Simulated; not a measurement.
Free-standing chains of the atoms of AlAs, named by their start (strip: triangular double chain, ladder: square double chain); atoms and period are relaxed, and energies count from relaxed bulk AlAs (F-43m, 23.49 Å³/atom, gap on the mesh 1.50 eV).

Level of theory: DFT PBE, scalar-relativistic, plane waves, PAW.

Cutoff 420 eV, Gaussian smearing of 0.05 eV, energies at zero smearing, symmetry of each start kept, collinear spin where a moment is listed.

```csv
start,atoms,k mesh,excess energy (eV per host atom),period (Å),gap on the mesh (eV),highest filled level or Fermi level under vacuum (eV),size of the moment (μB per cell)
linear chain,2,1×1×15,1.693,4.438,0,5.32,0.13
dimerised chain,2,1×1×15,1.693,4.436,0,5.32,0.13
zigzag chain,2,1×1×16,1.346,4.103,0.40,-,0.00
ladder chain,4,1×1×15,0.785,4.190,0.65,5.42,0.00
strip chain,2,1×1×27,1.277,2.608,0,-,0.00
```

An odd mesh misses points on the zone edge, so a gap read on it can be too wide.

Each run keeps its start's symmetry and one magnetic start, so lower states can exist. Rows stand on unlike meshes and boxes, so starts that end alike can differ by a few hundredths of an eV per atom.

Cost: 5 runs of about 13 core-minutes in all, on AMD EPYC (Zen 3) (shared hosts).